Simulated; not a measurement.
# HfZrW₄: how the energy converges with the cutoff

HfZrW₄, P1, a = 5.359 Å, b = 5.332 Å, c = 5.331 Å, α, β, γ = 59.7°, 60.0°, 59.8°. The program: PBE, PAW, cutoff varied, Γ-centred 8×8×8 mesh on 6 atoms, Gaussian smearing 0.10 eV; no spin polarisation. Single points at one geometry with displaced atoms, the cutoff alone changed; ΔE is the energy at zero smearing over the run at 600 eV. The runs up to 350 eV lie under the cutoff recommended for these PAW datasets.

```
cutoff (eV)  ΔE (meV/atom)
        200        3656.12
        250         529.52
        300          47.20
        350           4.07
        420              ?
```

Question: Assume ΔE falls exponentially with the cutoff, fit y = ln ΔE against x, the cutoff in eV, to the other rows, and predict the missing value.

Answer: y = 8.204, 6.272, 3.854, 1.404. Means x = 275.0, y = 4.9335; Σ(Δx)² = 12500, ΣΔxΔy = -570.5; the slope is their ratio. y = 17.48 − 0.04564 x, a factor of ten per 50 eV. At 420 eV this gives ΔE = 0.18 meV/atom. The run gave 1.15, a ratio of 0.16. Between neighbouring rows the decay runs from a factor of ten per 47 eV to one per 128 eV, so one exponential is only a rough guide. The fast fall gives way to a slow tail, so a fit to low cutoffs promises convergence too early.

Cost: 6 of the runs behind this (PBE single point; inputs of 6 atoms) needed 34 s to 1.8 min of wall time each (median 52 s), on one thread (processor not recorded). The program was a development build.
